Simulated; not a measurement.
Level of theory: DFT PBE, scalar-relativistic, plane waves, PAW. All cells share a 420 eV cutoff and Γ-centred k meshes spaced at most about 0.3 Å⁻¹ (2π included). No spin polarisation.

All energies are static (0 K, no zero-point motion).

Two relaxed structures of Y2AlN3:

A.

Space group P321 (No. 150). a = 5.583 Å, b = 5.583 Å, c = 3.207 Å, α = 90.00°, β = 90.00°, γ = 120.00°
| atom | site | symmetry | x | y | z |
| --- | --- | --- | --- | --- | --- |
| Y | 2d | 3.. | 0.3333 | 0.6667 | 0.0790 |
| Al | 1b | 32. | 0.0000 | 0.0000 | 0.5000 |
| N | 3f | .2. | 0.3322 | 0.0000 | 0.5000 |

B.

Space group Cmc2_1 (No. 36). a = 11.232 Å, b = 6.262 Å, c = 5.118 Å, α = 90.00°, β = 90.00°, γ = 90.00°
| atom | site | symmetry | x | y | z |
| --- | --- | --- | --- | --- | --- |
| Y | 8b | 1 | 0.6588 | 0.1830 | 0.4543 |
| Al | 4a | m.. | 0.0000 | 0.1589 | 0.4819 |
| N | 8b | 1 | 0.6488 | 0.1833 | 0.9159 |
| N | 4a | m.. | 0.0000 | 0.1226 | 0.8497 |

Question: Which would you expect to be lower, and how large is the difference?

Answer: B is lower, by 236 meV/atom. A has space group P321 (No. 150), 14.4 Å³/atom and a gap of 1.73 eV on its mesh; B has Y and Al ordered on wurtzite sites, space group Cmc2_1 (No. 36), 15.0 Å³/atom and a gap of 1.87 eV. Counting N atoms around Al and Y (those within 1.25 times the shortest such distance or 1.15 times the sum of covalent radii; a plus sign parts nearer from farther groups), A has Y 3+3, Al 3 and B has Y 4+1, Al 4. The lower one is the more open, so pressure narrows the difference. Origin: A, invented; B, reached from a Materials Project cell.

Kohn–Sham gaps at this level usually fall short of measured ones. Cells relaxed within their symmetry can be saddle points.
